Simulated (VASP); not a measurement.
# K2S (Fm-3m) in VASP: further runs

One crystal, K2S, is run at these levels: LDA; tasks: G0W0 quasiparticle levels, band structure.

Program: VASP 6.6.1. These are calculated values, not measurements. Logs are shortened: lines on timing, memory, paths and dates and some standing lists are left out, and cuts for length are marked.

### 1 The crystal as given

The structure is cubic, space group Fm-3m (No. 225). The conventional cell has a = 7.414 Å, b = 7.414 Å, c = 7.414 Å, α = 90.00°, β = 90.00°, γ = 90.00°. Around K (site symmetry -43m) lie 4 S at 3.21 Å. S (site symmetry m-3m) is surrounded by 8 K at 3.21 Å.

The cell is a database's computed one.

### 2 G0W0 quasiparticle levels, LDA

File POSCAR:

```
K2S
1.0
    0.0000000000      3.7069394613      3.7069394613
    3.7069394613      0.0000000000      3.7069394613
    3.7069394613      3.7069394613      0.0000000000
K S
2 1
Direct
    0.2500000000      0.2500000000      0.2500000000
    0.7500000000      0.7500000000      0.7500000000
    0.0000000000      0.0000000000      0.0000000000
```

File INCAR.step1:

```
  ALGO = Normal
  EDIFF = 1E-8
  ENCUT = 500
  GGA = CA
  ISMEAR = 0
  KPAR = 4
  LASPH = True
  LCHARG = False
  LREAL = False
  LWAVE = True
  NELM = 60
  PREC = Accurate
  SIGMA = 0.01
```

File INCAR.step2:

```
  ALGO = Exact
  EDIFF = 1E-8
  ENCUT = 500
  GGA = CA
  ISMEAR = 0
  ISTART = 1
  KPAR = 4
  LASPH = True
  LCHARG = False
  LOPTICS = True
  LREAL = False
  LWAVE = True
  NBANDS = 316
  NELM = 1
  PREC = Accurate
  SIGMA = 0.01
```

File INCAR.step3:

```
  ALGO = EVGW0
  EDIFF = 1E-8
  ENCUT = 500
  ENCUTGW = 120
  GGA = CA
  ISMEAR = 0
  ISTART = 1
  KPAR = 4
  LASPH = True
  LCHARG = False
  LREAL = False
  LWAVE = False
  NBANDS = 316
  NBANDSGW = 20
  NELMGW = 1
  NOMEGA = 50
  PREC = Accurate
  PRECFOCK = Fast
  SIGMA = 0.01
```

File KPOINTS:

```
k-points
0
Gamma
  4 4 4
```

Potentials or basis: VASP PAW LDA potentials, release 64 (K_sv_GW, S_GW).

The run is started by

```
> cat potpaw_LDA.64/K_sv_GW/POTCAR potpaw_LDA.64/S_GW/POTCAR > POTCAR
> cp INCAR.step1 INCAR
> mpirun -np 4 vasp_std > vasp.out
> cp INCAR.step2 INCAR
> mpirun -np 4 vasp_std > vasp.out
> cp INCAR.step3 INCAR
> mpirun -np 4 vasp_std > vasp.out
```

OUTCAR:

```text
EDIFF = 1E-8
   ENCUT = 500
   ENCUTGW = 120
   GGA = CA
   ISMEAR = 0
   ISTART = 1
   LASPH = True
   LREAL = False
   NELMGW = 1
   PREC = Accurate
   PRECFOCK = Fast

 ion  position               nearest neighbor table
   1  0.250  0.250  0.250-
   2  0.750  0.750  0.750-
   3  0.000  0.000  0.000-

  LATTYP: Found a face centered cubic cell.
 ALAT       =     7.4138789226

  Lattice vectors:

 A1 = (   0.0000000000,   3.7069394613,   3.7069394613)
 A2 = (   3.7069394613,   0.0000000000,   3.7069394613)
 A3 = (   3.7069394613,   3.7069394613,   0.0000000000)

Analysis of symmetry for initial positions (statically):
=====================================================================
 Subroutine PRICEL returns:
 Original cell was already a primitive cell.

 Routine SETGRP: Setting up the symmetry group for a
 face centered cubic supercell.

 Subroutine GETGRP returns: Found 48 space group operations
 (whereof 48 operations were pure point group operations)
 out of a pool of 48 trial point group operations.

The static configuration has the point symmetry O_h .

Analysis of symmetry for dynamics (positions and initial velocities):
=====================================================================
 Subroutine PRICEL returns:
 Original cell was already a primitive cell.

 Routine SETGRP: Setting up the symmetry group for a
 face centered cubic supercell.

 Subroutine GETGRP returns: Found 48 space group operations
 (whereof 48 operations were pure point group operations)
 out of a pool of 48 trial point group operations.

The dynamic configuration has the point symmetry O_h .

 Subroutine INISYM returns: Found 48 space group operations
 (whereof 48 operations are pure point group operations),
 and found     1 'primitive' translations

----------------------------------------------------------------------------------------

                                     Primitive cell

  volume of cell :     101.8771

  direct lattice vectors                    reciprocal lattice vectors
     0.000000000  3.706939461  3.706939461    -0.134882160  0.134882160  0.134882160
     3.706939461  0.000000000  3.706939461     0.134882160 -0.134882160  0.134882160
     3.706939461  3.706939461  0.000000000     0.134882160  0.134882160 -0.134882160

  length of vectors
     5.242404061  5.242404061  5.242404061     0.233622753  0.233622753  0.233622753

  position of ions in fractional coordinates (direct lattice)
     0.250000000  0.250000000  0.250000000
     0.750000000  0.750000000  0.750000000
     0.000000000  0.000000000  0.000000000

  ion indices of the primitive-cell ions
   primitive index   ion index
                 1           1
                 2           2
                 3           3

----------------------------------------------------------------------------------------

 KPOINTS: k-points

Automatic generation of k-mesh.
 Grid dimensions read from file:
 generate k-points for:    4    4    4

 Generating k-lattice:

  Cartesian coordinates                     Fractional coordinates (reciprocal lattice)
    -0.033720540  0.033720540  0.033720540     0.250000000  0.000000000  0.000000000
     0.033720540 -0.033720540  0.033720540     0.000000000  0.250000000  0.000000000
     0.033720540  0.033720540 -0.033720540     0.000000000  0.000000000  0.250000000

  Length of vectors
     0.058405688  0.058405688  0.058405688

  Shift w.r.t. Gamma in fractional coordinates (k-lattice)
     0.000000000  0.000000000  0.000000000

 Subroutine IBZKPT returns following result:
 ===========================================

 Found      8 irreducible k-points:

 Following reciprocal coordinates:
            Coordinates               Weight
  0.000000  0.000000  0.000000      1.000000
  0.250000  0.000000  0.000000      8.000000
  0.500000  0.000000  0.000000      4.000000
  0.250000  0.250000  0.000000      6.000000
  0.500000  0.250000  0.000000     24.000000
 -0.250000  0.250000  0.000000     12.000000
  0.500000  0.500000  0.000000      3.000000
 -0.250000  0.500000  0.250000      6.000000
   k-points           NKPTS =      8   k-points in BZ     NKDIM =     64   number of bands    NBANDS=    316
   number of dos      NEDOS =    301   number of ions     NIONS =      3
   total plane-waves  NPLWV =  64000
   dimension x,y,z NGX =    40 NGY =   40 NGZ =   40
   dimension x,y,z NGXF=    80 NGYF=   80 NGZF=   80
   ions per type =               2   1
   NGX,Y,Z   is equivalent  to a cutoff of  12.68, 12.68, 12.68 a.u.
   NGXF,Y,Z  is equivalent  to a cutoff of  25.37, 25.37, 25.37 a.u.
 SYSTEM =  unknown system
   PREC   = accura    normal or accurate (medium, high low for compatibility)
   ISTART =      1    job   : 0-new  1-cont  2-samecut
   ICHARG =      0    charge: 1-file 2-atom 10-const
   ISPIN  =      1    spin polarized calculation?
   LNONCOLLINEAR =      F non collinear calculations
   LSORBIT =      F    spin-orbit coupling
   LASPH  =      T    aspherical Exc in radial PAW
   ENCUT  =  500.0 eV  36.75 Ry    6.06 a.u.   9.56  9.56  9.56*2*pi/ulx,y,z
   NELM   =     60;   NELMIN=  2; NELMDL=  0     # of ELM steps
   EDIFF  = 0.1E-07   stopping-criterion for ELM
   LREAL  =      F    real-space projection
   EDIFFG = 0.1E-06   stopping-criterion for IOM
   NSW    =      0    number of steps for IOM
   IBRION =     -1    ionic relax: 0-MD 1-quasi-New 2-CG
   NFREE  =      0    steps in history (QN), initial steepest desc. (CG)
   ISIF   =      0    stress and relaxation
   ISYM   =      3    0-nonsym 1-usesym 2-fastsym
   POTIM  = 0.5000    time-step for ionic-motion
   TEBEG  =    0.0;   TEEND  =   0.0 temperature during run
   PSTRESS=    0.0 pullay stress
   NELECT =      24.0000    total number of electrons
   NUPDOWN=      -1.0000    fix difference up-down
   EMIN   =  10.00;   EMAX   =-10.00  energy-range for DOS
   EFERMI =   0.00;   METHOD = LEGACY
   ISMEAR =     0;   SIGMA  =   0.01  broadening in eV -4-tet -1-fermi 0-gaus
   EFERMI_NEDOS =   21; number of points for ismear=-14 and -15
   IALGO  =     38    algorithm
   IMIX   =      4    mixing-type and parameters
     AMIX     =   0.40;   BMIX     =  1.00
     AMIX_MAG =   1.60;   BMIX_MAG =  1.00
  volume/ion in A,a.u.               =      33.96       229.17
  Fermi-wavevector in a.u.,A,eV,Ry     =   1.011082  1.910668 13.909059  1.022287
  Thomas-Fermi vector in A             =   2.144110
   LORBIT       =      0    0 simple, 1 ext, 2 COOP (PROOUT), +10 PAW based schemes
   GGA     = CA    functional components
   LHFCALC =     T    Hartree Fock is set to
   PRECFOCK=fast      Normal, Fast or Accurate (Low or Medium for compatibility)
   ENCUT4O =  -1.0   cutoff for four orbital integrals eV
   NKREDX  =     1    reduce k-point grid by
   NKREDY  =     1    reduce k-point grid by
   NKREDZ  =     1    reduce k-point grid by
   AEXX    =    1.0000 exact exchange contribution
   HFSCREEN=    0.0000 screening length (either q_TF or 0.3 A-1)
   HFSCREENC=   0.0000 screening length for correlation (either q_TF or 0.3 A-1)
   ENCUTFOCK=  -1.0 apply spherical cutoff to Coloumb kernel
   IVDW    =     0    specifies the selected vdW correction
   LEPSILON=     F    determine dielectric tensor
   LRPA    =     F    only Hartree local field effects (RPA)
   LRPAFORCE           =     F    calculate RPA forces
   ENCUTGW             = 120.0    cutoff for response function in eV
   ENCUTGWSOFT         =  96.0    soft cutoff for Coulomb kernel in GW response function in eV
   ENCUTLF             =  -1.0    cutoff for local field effects
   NELMGW              =     1    number of iterations in solving QP/BSE equation
   NELMHF              =     1    number of iterations in the inner HF iteration
   NKREDLFX            =     1    NKREDLFY  =   1   NKREDLFZ  =   1
 non-spin polarized calculation
 Gauss-broadening in eV      SIGMA  =   0.01
  energy-cutoff  :      500.00
  volume of cell :      101.88
 maximum number of plane-waves:      2637
 NGX is ok and might be reduce to    40
  NGX = 24; NGY = 24; NGZ = 24
   NGX = 19   NGY = 19   NGZ = 19
 maximum number of plane-waves:       308
 NGX is ok and might be reduce to    24

 QP shifts <psi_nk| G(iteration)W_0 |psi_nk>: iteration 1
 for sc-GW calculations column KS-energies equals QP-energies in previous step
 and V_xc(KS)=  KS-energies - (<T + V_ion + V_H > + <T+V_H+V_ion>^1  + <V_x>^1)

 k-point   1 :       0.0000    0.0000    0.0000
  band No.  KS-energies  QP-energies   sigma(KS)   V_xc(KS)     V^pw_x(r,r')   Z            occupation Imag(sigma)

      1     -27.8646     -29.5128     -20.9274     -18.1789     -30.6167       0.5997       2.0000       0.8828
      2     -27.7769     -29.4698     -21.0448     -18.2843     -30.7110       0.6132       2.0000       0.8740
      3     -11.6999     -14.1335     -20.8106     -17.5273     -24.3350       0.7412       2.0000       0.2106
      4     -11.6999     -14.1335     -20.8106     -17.5273     -24.3350       0.7412       2.0000       0.2106
      5     -11.6999     -14.1335     -20.8106     -17.5273     -24.3350       0.7412       2.0000       0.2106
      6     -11.4495     -13.9101     -21.1516     -17.8712     -24.6518       0.7501       2.0000       0.2114
[... 12 lines left out ...]
     19       9.0882      10.2383      -7.8577      -9.3395      -4.1935       0.7762       0.0000      -0.2224
     20       9.0882      10.2383      -7.8577      -9.3395      -4.1935       0.7762       0.0000      -0.2224

 k-point   2 :       0.2500    0.0000    0.0000
  band No.  KS-energies  QP-energies   sigma(KS)   V_xc(KS)     V^pw_x(r,r')   Z            occupation Imag(sigma)

      1     -27.8512     -29.5046     -20.9439     -18.1953     -30.6312       0.6015       2.0000       0.8814
      2     -27.7892     -29.4780     -21.0272     -18.2697     -30.6978       0.6124       2.0000       0.8754
      3     -11.6891     -14.1220     -20.7760     -17.5012     -24.3317       0.7429       2.0000       0.2320
      4     -11.6677     -14.1129     -20.8502     -17.5659     -24.3722       0.7445       2.0000       0.2127
      5     -11.6677     -14.1129     -20.8502     -17.5659     -24.3722       0.7445       2.0000       0.2127
      6     -11.5375     -13.9298     -20.8803     -17.6503     -24.4846       0.7407       2.0000       0.2488
[... 12 lines left out ...]
     19       8.4512      10.1384      -8.2423     -10.4125      -4.5459       0.7775       0.0000      -0.2236
     20       8.7930      10.1586      -7.8531      -9.6171      -4.0880       0.7742       0.0000      -0.2551
[... 102 lines left out ...]
      3     -11.9157     -14.2150     -20.1609     -17.0046     -23.9700       0.7285       2.0000       0.3373
      4     -11.7649     -14.2096     -20.6993     -17.3998     -24.2398       0.7409       2.0000       0.2339
      5     -11.7649     -14.2096     -20.6993     -17.3998     -24.2398       0.7409       2.0000       0.2339
      6     -11.4107     -13.8738     -21.2125     -17.9359     -24.7069       0.7517       2.0000       0.2027
[... 12 lines left out ...]
     19       8.4871       9.9948      -8.2685     -10.1879      -4.5455       0.7855       0.0000      -0.2264
     20       8.8980      10.9074      -8.8426     -11.4110      -5.1235       0.7823       0.0000      -0.1895

 k-point   8 :      -0.2500    0.5000    0.2500
  band No.  KS-energies  QP-energies   sigma(KS)   V_xc(KS)     V^pw_x(r,r')   Z            occupation Imag(sigma)

      1     -27.8192     -29.4892     -20.9847     -18.2344     -30.6660       0.6072       2.0000       0.8782
      2     -27.8192     -29.4892     -20.9847     -18.2344     -30.6660       0.6072       2.0000       0.8782
      3     -11.8889     -14.1880     -20.2113     -17.0566     -24.0219       0.7288       2.0000       0.3356
      4     -11.7936     -14.2389     -20.6369     -17.3376     -24.1796       0.7412       2.0000       0.2368
      5     -11.5918     -14.0426     -20.9426     -17.6544     -24.4600       0.7453       2.0000       0.2193
      6     -11.5918     -14.0426     -20.9426     -17.6544     -24.4600       0.7453       2.0000       0.2193
[... 12 lines left out ...]
     19       8.5646      10.1036      -8.3561     -10.3205      -4.6138       0.7835       0.0000      -0.2254
     20       9.2982      11.3203      -9.1191     -11.7155      -5.3493       0.7788       0.0000      -0.1951
```

Wall time 5.4 min (4 MPI ranks of Intel Xeon Platinum 8488C (Sapphire Rapids), shared host); peak memory 1.5 GiB.

What came out:

```yaml
Band_gap_on_the_k_mesh_mean-field_level: 2.11 eV, indirect (least direct gap 2.31 eV)
Quasiparticle_gap: 3.88 eV
Least_direct_quasiparticle_gap: 4.03 eV
```

Caveat: bands, screening cutoff and mesh are small and nothing is extrapolated, so the quasiparticle values aren't converged. A k mesh can miss the band edges.

### 3 Band structure, LDA

POSCAR is that of step 2.

File INCAR.step1:

```
SYSTEM = K2S
  PREC = Accurate
  ENCUT = 520
  EDIFF = 1E-6
  ISMEAR = 0
  SIGMA = 0.02
  LREAL = .False.
  LASPH = .True.
  NELM = 80
  ALGO = Fast
  ISIF = 2
  LWAVE = .False.
  LCHARG = .True.
  NBANDS = 19
```

File KPOINTS.step1:

```
regular mesh
0
Gamma
  6 6 6
  0 0 0
```

File INCAR.step2:

```
SYSTEM = K2S
  PREC = Accurate
  ENCUT = 520
  EDIFF = 1E-6
  ISMEAR = 0
  SIGMA = 0.05
  LREAL = .False.
  LASPH = .True.
  NELM = 80
  ALGO = Fast
  ISIF = 2
  LWAVE = .False.
  LCHARG = .False.
  NBANDS = 19
  ICHARG = 11
```

File KPOINTS.step2:

```
path GXWKGLUWLK,UX
10
line-mode
reciprocal
 0.0000000000  0.0000000000  0.0000000000  G
 0.5000000000  0.0000000000  0.5000000000  X

 0.5000000000  0.0000000000  0.5000000000  X
 0.5000000000  0.2500000000  0.7500000000  W

 0.5000000000  0.2500000000  0.7500000000  W
 0.3750000000  0.3750000000  0.7500000000  K

 0.3750000000  0.3750000000  0.7500000000  K
 0.0000000000  0.0000000000  0.0000000000  G

 0.0000000000  0.0000000000  0.0000000000  G
 0.5000000000  0.5000000000  0.5000000000  L

 0.5000000000  0.5000000000  0.5000000000  L
 0.6250000000  0.2500000000  0.6250000000  U

 0.6250000000  0.2500000000  0.6250000000  U
 0.5000000000  0.2500000000  0.7500000000  W

 0.5000000000  0.2500000000  0.7500000000  W
 0.5000000000  0.5000000000  0.5000000000  L

 0.5000000000  0.5000000000  0.5000000000  L
 0.3750000000  0.3750000000  0.7500000000  K

 0.6250000000  0.2500000000  0.6250000000  U
 0.5000000000  0.0000000000  0.5000000000  X
```

Potentials or basis: VASP PAW LDA potentials, release 64 (K_sv, S).

The run is started by

```
> cat potpaw_LDA.64/K_sv/POTCAR potpaw_LDA.64/S/POTCAR > POTCAR
> cp INCAR.step1 INCAR
> cp KPOINTS.step1 KPOINTS
> mpirun -np 1 vasp_std > vasp.out
> cp INCAR.step2 INCAR
> cp KPOINTS.step2 KPOINTS
> mpirun -np 1 vasp_std > vasp.out
```

It took 4.9 min on 1 thread of AMD EPYC 7R43 (Zen 3), shared host; peak memory 0.26 GiB.

Results (log left out):

* Band gap on the k mesh: 2.10 eV, indirect (least direct gap 2.31 eV)
* Band gap along the path: 2.10 eV, indirect (least direct gap 2.31 eV)

Levels at the corners of the path, in eV from the valence-band top:
```tsv
point	band 9	band 10	band 11	band 12	band 13	band 14	band 15	band 16
Γ	-9.55	-0.20	-0.20	-0.20	2.10	5.27	5.27	7.28
X	-9.30	-0.79	0.00	0.00	3.29	5.04	6.36	6.39
X	-9.30	-0.79	0.00	0.00	3.29	5.04	6.36	6.39
W	-9.29	-0.41	-0.41	-0.02	3.50	5.53	5.53	6.52
W	-9.29	-0.41	-0.41	-0.02	3.50	5.53	5.53	6.52
K	-9.30	-0.59	-0.22	-0.02	3.52	5.21	6.07	6.51
K	-9.30	-0.59	-0.22	-0.02	3.52	5.21	6.07	6.51
Γ	-9.55	-0.20	-0.20	-0.20	2.10	5.27	5.27	7.28
Γ	-9.55	-0.20	-0.20	-0.20	2.10	5.27	5.27	7.28
L	-9.34	-0.66	-0.07	-0.07	4.50	4.74	5.61	5.61
L	-9.34	-0.66	-0.07	-0.07	4.50	4.74	5.61	5.61
U	-9.30	-0.59	-0.22	-0.02	3.52	5.21	6.07	6.51
U	-9.30	-0.59	-0.22	-0.02	3.52	5.21	6.07	6.51
W	-9.29	-0.41	-0.41	-0.02	3.50	5.53	5.53	6.52
W	-9.29	-0.41	-0.41	-0.02	3.50	5.53	5.53	6.52
L	-9.34	-0.66	-0.07	-0.07	4.50	4.74	5.61	5.61
L	-9.34	-0.66	-0.07	-0.07	4.50	4.74	5.61	5.61
K	-9.30	-0.59	-0.22	-0.02	3.52	5.21	6.07	6.51
U	-9.30	-0.59	-0.22	-0.02	3.52	5.21	6.07	6.51
X	-9.30	-0.79	0.00	0.00	3.29	5.04	6.36	6.39
```

Caveat: the log is that of the step along the path at fixed density, whose energy, stress, charges and moments have no meaning.
